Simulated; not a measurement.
Runs of the program on ZnCu. The structure is cubic, space group Pm-3m (No. 221). The conventional cell has a = 2.945 Å, b = 2.945 Å, c = 2.945 Å, α = 90.00°, β = 90.00°, γ = 90.00°. Around Zn (site symmetry m-3m) lie 8 Cu at 2.55 Å. Cu (site symmetry m-3m) has 8 Zn at 2.55 Å as nearest neighbours.

| task | level | cutoff (eV) | smearing | basis error allowed | gap on the mesh (eV) | pressure (GPa) | V0 of scaled cells (Å³/atom) | B0 (GPa) |
| --- | --- | --- | --- | --- | --- | --- | --- | --- |
| band structure | LDA | 296 | fermi-dirac 0.05 eV | 0.001 eV/atom | - | -9.6 | - | - |
| equation of state | PBEsol | - | fermi-dirac 0.05 eV | 0.0005 eV/atom | - | - | 12.32 | (b) |
| single point | PBEsol | 295 | fermi-dirac 0.05 eV | 0.001 eV/atom | none | (a) | - | - |
| band structure | PBE | 295 | fermi-dirac 0.05 eV | 0.001 eV/atom | - | 2.5 | - | - |
| single point | PBE | 295 | gaussian 0.1 eV | 0.001 eV/atom | none | 2.5 | - | - |
| single point | RPBE | 295 | gaussian 0.02 eV | 0.001 eV/atom | none | 6.8 | - | - |
| equation of state | PBE | - | fermi-dirac 0.05 eV | 0.0005 eV/atom | - | - | 13.04 | 114 |
| band structure | r2SCAN | 295 | fermi-dirac 0.05 eV | 0.001 eV/atom | - | -3.2 | - | - |

Alike in all rows: potentials or basis all-electron LAPW, scalar-relativistic; no spin polarisation; cell as given; k mesh 9 × 9 × 9.

Fill in the values left out.

(a) -4.5; (b) 136.

A k mesh can miss the band edges.

A gap of «none» marks a metal or a gap under the smearing width.

Not every run made on this cell is shown here.

Run times: 8 timed runs behind this (inputs of 2 atoms) took 11 s to 2.3 min of wall time each (median 13 s), on one thread of various Arm Neoverse and Intel Xeon processors. Among them: PBEsol single point, 11 s; LDA band structure, 11 s; RPBE single point, 13 s; PBE single point, 14 s; PBEsol equation of state, 82 s; PBE equation of state, 2.3 min. Each time covers all that its run computed. The hosts were shared, so the times are rough. The program was a development build.
